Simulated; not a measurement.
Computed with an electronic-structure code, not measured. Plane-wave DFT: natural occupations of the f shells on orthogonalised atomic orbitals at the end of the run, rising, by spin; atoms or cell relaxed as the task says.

```
cell
1.0
     5.1224    5.1224    5.1224
    -5.1224    5.1224   -5.1224
    -5.1224   -5.1224    5.1224
Dy Sr O
1 15 16
Direct
  0.5000 0.0000 0.0000
  0.5000 0.7504 0.2495
  0.7495 0.7504 0.0000
  0.5000 0.5000 0.5000
  0.7495 0.4991 0.2495
  0.0000 0.5000 0.0000
  0.5000 0.2496 0.7505
  0.7495 0.2495 0.4990
  0.9990 0.2495 0.2495
  0.2505 0.2496 0.0000
  0.7495 0.0000 0.7505
  0.0000 0.0000 0.5000
  0.2505 0.0000 0.2495
  0.0010 0.7505 0.7505
  0.2505 0.7505 0.5010
  0.2505 0.5009 0.7505
  0.5000 0.7681 0.7684
  0.5000 0.5000 0.0000
  0.7500 0.5000 0.7500
  0.5000 0.2319 0.2316
  0.7316 0.2319 0.0000
  0.9999 0.2500 0.7500
  0.5000 0.0000 0.5000
  0.7316 0.9997 0.2316
  0.0000 0.0000 0.0000
  0.2684 0.0003 0.7684
  0.7500 0.7500 0.5001
  0.0001 0.7500 0.2500
  0.2684 0.7681 0.0000
  0.0000 0.5000 0.5000
  0.2500 0.5000 0.2500
  0.2500 0.2500 0.4999
```

Starting moments (μB): Dy 5; others 0.

cell charge: 1 e
spin: collinear
scf start: searched state
lower state search: off
functional: PBEsol
wave cutoff: 420 eV
k mesh: 2, 2, 2
k shift: 0.5, 0.5, 0.5 mesh steps
gaussian smearing: 0.02 eV
task: relax atoms

```json
{"hubbard element": "Dy", "hubbard shell": "f", "hubbard u eff (eV)": "6"}
```

Results:

| shell atom | shell element | shell spin | shell occupation 1 (e) | shell occupation 2 (e) | shell occupation 3 (e) | shell occupation 4 (e) | shell occupation 5 (e) | shell occupation 6 (e) | shell occupation 7 (e) |
| --- | --- | --- | --- | --- | --- | --- | --- | --- | --- |
| 1 | Dy | up | 1 | 1 | 1 | 1 | 1 | 1 | 1 |
| 1 | Dy | down | 0.01 | 0.01 | 0.01 | 0.02 | 0.02 | 1 | 1 |

Caveats: open f or d shells may hold a state above the lowest; the supercell is small; a known weakness of the program can leave open 4f or 5f shells on a higher state.

Run times: 5 timed runs behind this needed 1.1 to 25 s of wall time each (median 5.4 s), on 8 threads of Intel Xeon. Among them: PBEsol cell relaxation (2 atoms), 2.5 s; PBEsol single point (32 atoms), 5.4 s; PBEsol phonon run, 9.2 s; PBEsol+U relaxation (32 atoms), 25 s. Launch command: `dft run input.yaml --threads 8 --pin off --max-ram 14336MiB --backend cpu --events-out ev --progress --plain --runs-dir out`. This isn't a like-for-like benchmark. The hosts were shared, so the times are rough. The program was a development build.
